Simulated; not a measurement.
Write the native input for the program that does the following.

```yaml
Task: single point
Functional: PBEsol
Potentials_or_basis: built-in PAW
Cutoff: "420 eV (not typed: the program's choice for these potentials)"
k_mesh: 10 × 10 × 2
Occupations: fermi-dirac, width 0.05 eV
Spin: no spin polarisation
```

The system is Ti2GeC.

```
CELL_PARAMETERS angstrom
3.08729 0.00000 0.00000
-1.54365 2.67367 0.00000
0.00000 0.00000 12.91561
ATOMIC_POSITIONS crystal
Ge 0.33333 0.66667 0.75000
Ge 0.66667 0.33333 0.25000
Ti 0.66667 0.33333 0.91066
Ti 0.33333 0.66667 0.08934
Ti 0.33333 0.66667 0.41066
Ti 0.66667 0.33333 0.58934
C 0.00000 0.00000 0.00000
C 0.00000 0.00000 0.50000
```

The cell is a database's computed one.

These files were run (other wordings do the same):

input.yaml

```yaml
crystal:
  lattice:
    - [3.0872933698, 0.0, 0.0]
    - [-1.5436466849, 2.6736744872, 0.0]
    - [0.0, 0.0, 12.91561085]
  atoms:
    - { symbol: Ge, position: [0.3333333333, 0.6666666667, 0.75] }
    - { symbol: Ge, position: [0.6666666667, 0.3333333333, 0.25] }
    - { symbol: Ti, position: [0.6666666667, 0.3333333333, 0.91065908] }
    - { symbol: Ti, position: [0.3333333333, 0.6666666667, 0.08934092] }
    - { symbol: Ti, position: [0.3333333333, 0.6666666667, 0.41065908] }
    - { symbol: Ti, position: [0.6666666667, 0.3333333333, 0.58934092] }
    - { symbol: C, position: [0.0, 0.0, 0.0] }
    - { symbol: C, position: [0.0, 0.0, 0.5] }
hamiltonian:
  xc: pbesol
  pseudopotentials: { kind: paw }
kpoints:
  mp_grid: { grid: [10, 10, 2] }
scf:
  occupations: { method: fermi_dirac, width: 0.05 }
output:
  forces: true
  stress: true
  eigenvalues: true
  write_density: true
  write_potential: true
  elf: true
  volumetric_format: npy
```

Potentials or basis: built-in PAW.

Launch:

```console
$ dft run input.yaml --threads 4 --pin off --max-ram 11264MiB --backend cpu --events-out ev --progress --plain --runs-dir out
```

It gave:

- Pressure: -4.3 GPa
- Largest force: 0.272 eV/Å
- Band gap on the k mesh: none (metal or under the smearing width)

Caveat: the PAW data sets come from PBE, with cores solved anew for the run's functional, which leaves a small shift of forces and pressure.

Wall time 2.9 s on 4 threads of AMD EPYC 7R43 64-Core Processor (Zen 3), with other jobs on the host, peak memory 0.6 GiB.
